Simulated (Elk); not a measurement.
# Al (Im-3m) in Elk: reference runs

Reference runs on Al: the cell as given and a disturbed copy.

All numbers are computed with Elk 11.2.3 (patched build); they aren't measurements. Logs are shortened: lines on timing, memory, paths and dates and some standing lists are left out, and cuts for length are marked.

### 1 The structure

The structure is cubic, space group Im-3m (No. 229). The conventional cell has a = 3.182 Å, b = 3.182 Å, c = 3.182 Å, α = 90.00°, β = 90.00°, γ = 90.00°. Around Al (site symmetry m-3m) lie 8 Al at 2.76 Å.

This isn't the form of Al at room conditions, which is fcc.

### 2 Single point, PBEsol

elk.in reads:

```
tasks
  0
  33
  43
  53

xctype
  22

rgkmax
  10.0

gmaxvr
  20.0

lmaxapw
  10

lmaxo
  8

nrmtscf
  1.5

nxlo
  2

lorbcnd
  .true.

nempty
  8

epspot
  1e-06

epsengy
  1e-05

maxscl
  120

stype
  3

swidth
  0.001837466

tforce
  .true.

plot3d
  0 0 0
  1 0 0
  0 1 0
  0 0 1
  14 14 14

tshift
  .false.

sppath
  './'

avec
  -3.00696752849 3.00696752849 3.00696752849
  3.00696752849 -3.00696752849 3.00696752849
  3.00696752849 3.00696752849 -3.00696752849

atoms
  1
  'Al.in'
  1
  0.0000000000 0.0000000000 0.0000000000   0.000 0.000 0.000

ngridk
  12 12 12
```

Al.in reads:

```
 'Al'                                       : spsymb
 'aluminium'                                : spname
  -13.0000                                  : spzn
   49184.33496                              : spmass
  0.554700E-06    2.2000    55.3437    400    : rminsp, rmt, rmaxsp, nrmt
   6                                        : nstsp
   1   0   1   2.00000  T                   : nsp, lsp, ksp, occsp, spcore
   2   0   1   2.00000  T
   2   1   1   2.00000  F
   2   1   2   4.00000  F
   3   0   1   2.00000  F
   3   1   1   1.00000  F
   1                                        : apword
    0.1500   0  F                           : apwe0, apwdm, apwve
   0                                        : nlx
  4    : nlorb
   0   2                                    : lorbl, lorbord
    0.1500   0  F                           : lorbe0, lorbdm, lorbve
    0.1500   1  F
   1   2                                    : lorbl, lorbord
    0.1500   0  F                           : lorbe0, lorbdm, lorbve
    0.1500   1  F
   1   2                                    : lorbl, lorbord
    0.1500   0  F                           : lorbe0, lorbdm, lorbve
   -2.5562   0  T
   2   2
    0.3000   0  F
    0.3000   1  F
```

Potentials or basis: APW+lo converged.

Command:

```sh
> OMP_NUM_THREADS=2 elk
```

INFO.OUT:

```text
┌─────────────────────────┐
│ Elk code version 11.2.3 │
└─────────────────────────┘

All units are atomic (Hartree, Bohr, etc.)

┌─────────────────────────────────────────────────┐
│ Ground-state run starting from atomic densities │
└─────────────────────────────────────────────────┘

Lattice vectors :
  -3.006967528       3.006967528       3.006967528
   3.006967528      -3.006967528       3.006967528
   3.006967528       3.006967528      -3.006967528

Reciprocal lattice vectors :
  0.4141756949E-16   1.044771060       1.044771060
   1.044771060      0.4141756949E-16   1.044771060
   1.044771060       1.044771060      0.4141756949E-16

Unit cell volume      :    108.7542421
Brillouin zone volume :    2.280832533

Muffin-tin inner radius fraction :   0.1000000000E-01

Nuclei treated as point charges

Species : 1 (Al)
 parameters loaded from : Al.in
 name : aluminium
 nuclear charge    :   -13.00000000
 electronic charge :    13.00000000
 atomic mass :    49184.33496
 muffin-tin radius :    2.200000000
 number of radial points in muffin-tin :    597
 inner part over the whole radius :   0.9988253821E-02
 number on inner part of muffin-tin    :    421
 approximate nuclear radius :   0.5839653600E-04
 number of mesh points to nuclear radius :    194
 atomic positions (lattice), magnetic fields (Cartesian) :
  1 :   0.00000000  0.00000000  0.00000000    0.00000000  0.00000000  0.00000000

Total number of atoms per unit cell :    1
Total muffin-tin volume :    44.60223810
 ratio of muffin-tin to unit cell volume :   0.4101195249

Spin treatment :
 spin-unpolarised

Number of Bravais lattice symmetries :   48
Number of crystal symmetries         :   48
Crystal has inversion symmetry
Real symmetric eigensolver will be used

k-point grid :     12    12    12
k-point offset :    0.000000000       0.000000000       0.000000000
k-point set is reduced with full crystal symmetry group
Total number of k-points :       72

Muffin-tin radius times maximum |G+k| :    10.00000000
 using average radius
Maximum |G+k| for APW functions       :    4.545454545
Maximum (1/2)|G+k|²                   :    10.33057851
Maximum |G| for potential and density :    20.00000000
Constant for pseudocharge density :   11
 order of it for each species :   18
 order of it for pair densities of each species (exact exchange by exxq0 0: 20) :   18
Radial integration step length :    1

G-vector grid sizes :     35    35    35
Number of G-vectors :    14771

Maximum angular momentum used for
 APW functions            :   10
 outer part of muffin-tin :    8
 inner part of muffin-tin :    2

Total nuclear charge    :   -13.00000000
Total core charge       :    4.000000000
Total valence charge    :    9.000000000
Total excess charge     :    0.000000000
Total electronic charge :    13.00000000

Effective Wigner radius, rₛ :    1.259325744

Number of empty states         :      8
Total number of valence states :     13
Total number of core states    :      4

Conduction state local-orbitals added automatically
Third-order local-orbitals added for an l without core states : F
Total number of local-orbitals :    109

Exchange-correlation functional :     22     0     0
 PBEsol, Phys. Rev. Lett. 100, 136406 (2008)
 gradient requirement :    1
 generalised gradient approximation (GGA)

Smearing type :    3
[... 16 lines left out ...]

Energies :
 Fermi                       :     0.21604355571498
 sum of occupied eigenvalues :     -129.60973302624
 electron kinetic            :      242.55900664888
 core electron kinetic       :      180.41237234772
 Coulomb                     :     -466.87415363902
 Coulomb potential           :     -348.30848866644
 nuclear-nuclear             :     -51.133779059781
 electron-nuclear            :     -484.38333591842
 Madelung                    :     -292.71990930580
 xc potential                :     -23.860251008673
 exchange                    :     -17.551654189816
 correlation                 :    -0.58812842641376
 electron entropic           :    -0.15562407520697E-03
 total energy                :     -242.45508523045

Density of states at Fermi energy :    14.05539541
 (states/Hartree/unit cell)

Estimated indirect band gap :   0.1348609688E-02
 from k-point 65 to k-point 31
Estimated direct band gap   :   0.2844177653E-01
 at k-point 30

Charges :
 core                        :    4.000000000
 valence                     :    9.000000000
 interstitial                :    1.772427051
 muffin-tins (core leakage)
  species : 1 (Al)
   atom 1                    :    11.22757295     (  0.5046337495E-03)
 total in muffin-tins        :    11.22757295
 total calculated charge     :    12.99949538
 total charge                :    13.00000000
 error                       :   0.5046199050E-03

┌─────────────────┐
│ Loop number : 2 │
└─────────────────┘

Energies :
 Fermi                       :     0.21656512283644
 sum of occupied eigenvalues :     -129.60692624485
 electron kinetic            :      242.42755824516
 core electron kinetic       :      180.36858238114
 Coulomb                     :     -466.87583439329
 Coulomb potential           :     -348.30851927052
 nuclear-nuclear             :     -51.133779059781
 electron-nuclear            :     -484.38646039815
 Madelung                    :     -292.72157475803
 xc potential                :     -23.725965219493
 exchange                    :     -17.551809741779
 correlation                 :    -0.58812935842449
 electron entropic           :    -0.15558351927202E-03
 total energy                :     -242.58837083185

Density of states at Fermi energy :    14.05028325
 (states/Hartree/unit cell)

Estimated indirect band gap :   0.1358706559E-02
 from k-point 65 to k-point 31
Estimated direct band gap   :   0.2842546646E-01
 at k-point 30

Charges :
 core                        :    4.000000000
 valence                     :    9.000000000
 interstitial                :    1.772313012
 muffin-tins (core leakage)
  species : 1 (Al)
   atom 1                    :    11.22768699     (  0.5043769063E-03)
 total in muffin-tins        :    11.22768699
 total calculated charge     :    12.99949564
 total charge                :    13.00000000
 error                       :   0.5043558927E-03

RMS change in Kohn-Sham potential (target) :   0.5899046250     (  0.1000000000E-05)
Absolute change in total energy (target)   :   0.1332856014     (  0.1000000000E-04)

[... 11 loops left out; their totals and residuals stand in TOTENERGY.OUT and RMSDVS.OUT ...]

┌──────────────────┐
│ Loop number : 14 │
└──────────────────┘

Energies :
 Fermi                       :     0.27783706523518
 sum of occupied eigenvalues :     -129.16299414239
 electron kinetic            :      242.77850653151
 core electron kinetic       :      180.41265267066
 Coulomb                     :     -466.97050131383
 Coulomb potential           :     -348.27385923599
 nuclear-nuclear             :     -51.133779059781
 electron-nuclear            :     -484.58430154696
 Madelung                    :     -292.83357169583
 xc potential                :     -23.667641437912
 exchange                    :     -17.562232305700
 correlation                 :    -0.58818403549631
 electron entropic           :    -0.15132911151127E-03
 total energy                :     -242.34256245263

Density of states at Fermi energy :    13.52108218
 (states/Hartree/unit cell)

Estimated indirect band gap :   0.2295655707E-02
 from k-point 65 to k-point 31
Estimated direct band gap   :   0.2689706324E-01
 at k-point 30

Charges :
 core                        :    4.000000000
 valence                     :    9.000000000
 interstitial                :    1.761806637
 muffin-tins (core leakage)
  species : 1 (Al)
   atom 1                    :    11.23819336     (  0.4812479074E-03)
 total in muffin-tins        :    11.23819336
 total calculated charge     :    12.99951961
 total charge                :    13.00000000
 error                       :   0.4803944903E-03

RMS change in Kohn-Sham potential (target) :   0.3191034653E-07 (  0.1000000000E-05)
Absolute change in total energy (target)   :   0.9149649060E-05 (  0.1000000000E-04)

Convergence targets achieved

┌──────────────────┐
│ Loop number : 15 │
└──────────────────┘

Energies :
 Fermi                       :     0.27783708285419
 sum of occupied eigenvalues :     -129.16299406567
 electron kinetic            :      242.77850669149
 core electron kinetic       :      180.41265270890
 Coulomb                     :     -466.97050133680
 Coulomb potential           :     -348.27385923379
 nuclear-nuclear             :     -51.133779059781
 electron-nuclear            :     -484.58430162070
 Madelung                    :     -292.83357171990
 xc potential                :     -23.667641523365
 exchange                    :     -17.562232310067
 correlation                 :    -0.58818403548107
 electron entropic           :    -0.15132910748554E-03
 total energy                :     -242.34256231996

Density of states at Fermi energy :    13.52108168
 (states/Hartree/unit cell)

Estimated indirect band gap :   0.2295656690E-02
 from k-point 65 to k-point 31
Estimated direct band gap   :   0.2689706174E-01
 at k-point 30

Charges :
 core                        :    4.000000000
 valence                     :    9.000000000
 interstitial                :    1.761806627
 muffin-tins (core leakage)
  species : 1 (Al)
   atom 1                    :    11.23819337     (  0.4812478981E-03)
 total in muffin-tins        :    11.23819337
 total calculated charge     :    12.99951961
 total charge                :    13.00000000
 error                       :   0.4803944814E-03

┌──────────────────────────────┐
│ Self-consistent loop stopped │
└──────────────────────────────┘

Warning : core states of species 1 leak from the muffin-tin :   0.4812478981E-03

Wrote STATE.OUT

Warning : forces can be off the total's slope at a low rgkmax or by a GGA

Forces :
 species :    1 (Al)
  atom :    1
   Hellmann-Feynman          :     0.00000000    0.00000000    0.00000000
   IBS                       :     0.00000000   -0.00000000   -0.00000000
   total force               :     0.00000000    0.00000000    0.00000000
   total magnitude           :     0.00000000
```

It took 17 s on 2 threads of Arm Neoverse V1, shared host; peak memory 0.09 GiB.

Results:

```yaml
Free_energy: -6594.4771 eV
Band_gap_on_the_k_mesh: none (metal or under the smearing width)
Density_of_states_at_the_Fermi_level: 0.50 states/eV per cell
```

Caveat: some core charge leaks from the spheres.

### 3 Single point, PBEsol (cell strained at random at fixed volume)

elk.in reads:

```
tasks
  0

xctype
  22

rgkmax
  10.0

gmaxvr
  20.0

lmaxapw
  10

lmaxo
  10

nrmtscf
  1.5

nxlo
  2

lorbcnd
  .true.

nempty
  8

epspot
  1e-06

epsengy
  1e-05

maxscl
  120

stype
  3

swidth
  0.001837466

tforce
  .true.

sppath
  './'

avec
  -3.21055019943 2.95610991511 3.02506980085
  3.08205449214 -2.99126449021 2.93172866865
  3.13763700664 2.91835129741 -3.06022437595

atoms
  1
  'Al.in'
  1
  -0.0006930000 0.0123870000 0.0058490000   0.000 0.000 0.000

ngridk
  12 12 12
```

Al.in is that of step 2.

Potentials or basis: APW+lo converged.

Command:

```sh
> OMP_NUM_THREADS=2 elk
```

Run time: 3.7 min. Hardware: 2 threads of Arm Neoverse V1, shared host; peak memory 0.18 GiB.

The run converged. Its results:

```yaml
Free_energy: -6594.4755 eV
Band_gap_on_the_k_mesh: none (metal or under the smearing width)
Density_of_states_at_the_Fermi_level: 0.49 states/eV per cell
```

Levels at points of the mesh, in eV from the Fermi level:
| k point | band 4 | band 5 | band 6 | band 7 | band 8 |
| --- | --- | --- | --- | --- | --- |
| (0.00, 0.00, 0.00) | -11.28 | 12.64 | 13.08 | 13.96 | 14.27 |
| (0.50, 0.00, 0.00) | -4.16 | -3.43 | 7.59 | 7.63 | 9.33 |
| (0.00, 0.50, 0.00) | -4.32 | -3.68 | 8.41 | 8.76 | 10.54 |
| (0.50, 0.50, 0.00) | -4.55 | -4.18 | 8.49 | 8.49 | 10.83 |
| (0.00, 0.00, 0.50) | -4.33 | -3.72 | 8.25 | 8.46 | 10.35 |
| (0.50, 0.00, 0.50) | -4.69 | -4.48 | 8.90 | 9.08 | 11.12 |
| (0.00, 0.50, 0.50) | -4.29 | -3.68 | 7.42 | 7.54 | 9.89 |
| (0.50, 0.50, 0.50) | 0.98 | 2.24 | 2.54 | 2.61 | 3.23 |

Caveat: some core charge leaks from the spheres.
